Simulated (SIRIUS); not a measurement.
HfS under changes of volume

One of the cells (17.357 Å³/atom); the others are scaled copies at fixed shape and fractional positions:

```
CELL_PARAMETERS angstrom
3.40762 0.00000 0.00000
-1.70381 2.95108 0.00000
0.00000 0.00000 3.45195
ATOMIC_POSITIONS crystal
Hf 0.00000 0.00000 0.00000
S 0.66667 0.33333 0.50000
```

The cell comes from a database or a generator and needn't be the stable form of this composition.

| Quantity | Value |
| --- | --- |
| Program | SIRIUS 7.10.0 |
| Functional | PBEsol |
| Potentials or basis | PseudoDojo 0.4.1 PBEsol standard (scalar relativistic) |
| Cutoff | 807 eV |
| Density cutoff | 3227 eV |
| k mesh | 9 × 9 × 8 |
| Occupations | fermi-dirac, width 0.05 eV |
| Spin | no spin polarisation |

```csv
volume (Å³/atom),energy over the lowest point (meV/atom),pressure (GPa)
15.995,14.42,7.3
16.336,3.19,3.3
16.676,0.00,-0.3
17.357,?,?
17.697,30.71,-8.9
18.037,52.13,-11.2
```

Task: What does the run at 17.357 Å³/atom give?

Result: Energy over the lowest point 14.47 meV/atom; pressure -6.3 GPa.

Worked out: A Birch-Murnaghan fit of order 3 (a polynomial in V^(-2/3)) to the other rows has its minimum at 16.65 Å³/atom with B0 = V·E''(V) = 167 GPa and B' = 4.3 at fixed shape and positions, which overstates the stiffness. It gives 14.47 meV/atom at 17.357 Å³/atom, against the run's 14.47, and -dE/dV = -6.3 GPa, against -6.3.

Energies are extrapolated to zero smearing.

Cost: 6 timed runs behind this (PBEsol single point; inputs of 2 atoms) took 41 to 44 s of wall time each (median 42 s), on one thread of Arm Neoverse V1. The hosts were shared with other jobs.
